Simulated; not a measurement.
Crystal: TlCu2S2 (Thalcusite).

```xyz
5
Lattice="-1.8885 1.8885 6.6895 1.8885 -1.8885 6.6895 1.8885 1.8885 -6.6895" Properties=species:S:1:pos:R:3 pbc="T T T"
Tl    0.0000    0.0000    0.0000
Cu    1.8885    0.0000    3.3448
Cu    0.0000    1.8885    3.3448
S     0.0000    0.0000    8.5626
S     0.0000    0.0000    4.8165
```

Program: an electronic-structure code. Alike in all runs: task band structure; potentials or basis built-in PAW; no spin polarisation; cell as given; k mesh 7 × 7 × 7; cutoff (eV) 420; smearing fermi-dirac 0.05 eV.

Problem. Order these runs on this cell by their pressure, lowest first.
A. level PBEsol
B. level LDA
C. level PBE
D. level RPBE

Solution. B (-7.5 GPa), A (-4.8 GPa), C (-0.4 GPa), D (2.4 GPa).

Caveats: the run has no spin polarisation; the PAW data sets come from PBE, with cores solved anew for the run's functional, which leaves a small shift of forces and pressure (some runs).

Timing: 4 timed runs behind this (inputs of 5 atoms) needed 13 to 21 s of wall time each, on 2 threads of Arm Neoverse V2. The hosts were shared with other jobs. The program was a development build.
